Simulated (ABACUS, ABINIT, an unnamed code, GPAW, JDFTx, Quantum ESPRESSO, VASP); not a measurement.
# HfB: programs and potentials compared

```
Hf B
1.0
     0.00000    2.31000    2.31000
     2.31000    0.00000    2.31000
     2.31000    2.31000    0.00000
Hf B
1 1
Direct
  0.49679 0.51141 0.50846
  0.99035 0.99461 0.99282
```

Atoms were shifted at random by some hundredths of an Å from the given cell, which wasn't relaxed again for these runs.

Alike in all runs: task single point; functional PBE; k mesh 10 × 10 × 10; occupations fermi-dirac, width 0.05 eV; no spin polarisation; no spin-orbit coupling. Pressure is positive in compression and, in plane waves, holds the error of the finite cutoff, which the unnamed code's Pulay term estimates and takes out.

```csv
program and potentials,plane-wave cutoff (eV),notes,band gap (eV),pressure (GPa),largest force (eV/Å),energy over the undisturbed cell (meV/atom)
"ABINIT, JTH PAW PBE v2.0",517,7.5 valence electrons an atom on average,no gap,31.58,1.176,30.07
"unnamed code, unnamed-code PAW (earlier soft set)",420,14.5 valence electrons an atom on average; Pulay term of +0.12 GPa included,no gap,30.33,1.168,29.86
"ABACUS, PseudoDojo NC SR 0.4.1 PBE standard, plane waves",1034,7.5 valence electrons an atom on average,no gap,31.41,1.161,29.67
"VASP, PBE PAW files B, Hf_pv, 520 eV",520,6.5 valence electrons an atom on average,no gap,31.26,1.168,-
"Quantum ESPRESSO, SSSP 1.3 efficiency PBE",816,7.5 valence electrons an atom on average,?,?,?,?
"GPAW, GPAW PAW data sets (gpaw-data 1.2.1)",800,7.5 valence electrons an atom on average,no gap,32.66,1.196,30.58
"JDFTx, PseudoDojo-SR-PBE-0.5-standard",1034,7.5 valence electrons an atom on average,no gap,31.42,1.161,29.67
```

Estimate from the other rows what the run with Quantum ESPRESSO, SSSP 1.3 efficiency PBE gave.

No band gap; pressure 31.42 GPa; largest force 1.161 eV/Å; energy over the undisturbed cell 29.66 meV/atom. The other rows, which needn't bracket it: pressure 30.33 to 32.66; largest force 1.161 to 1.196; energy over the undisturbed cell 29.67 to 30.58.

Time and hardware:

- unnamed code: 22 s of wall time on 1 thread of an Intel Xeon at 2.3 GHz, started by `dft run input.yaml --threads 1 --pin off --max-ram 3584MiB --backend cpu --events-out ev --progress --plain --runs-dir out`.
- ABINIT: on 1 thread of an AMD EPYC 9R45 (Zen 5), started by `abinit run.abi > log 2>&1`.
- ABACUS: on 4 cores (one MPI rank each) of an Intel Xeon Platinum 8488C (Sapphire Rapids), started by `OMP_NUM_THREADS=1 mpirun -np 4 abacus > log`.
- VASP: on 1 core of an AMD EPYC 9R45 (Zen 5), started by `mpirun -np 1 vasp_std > vasp.out`.
- Quantum ESPRESSO: on 1 thread of an Arm Neoverse V2, started by `OMP_NUM_THREADS=1 pw.x -in pw.in > pw.out`.
- GPAW: on 1 thread of an Arm Neoverse V2, started by `OMP_NUM_THREADS=1 python run.py`.
- JDFTx: on 1 thread of an Arm Neoverse V2, started by `jdftx -c 1 -i HfB.in -o HfB.out`.

Each time is that of a single run on a host shared with other jobs, which can slow it. A run may also have computed things that aren't shown. The unnamed code was a development build.
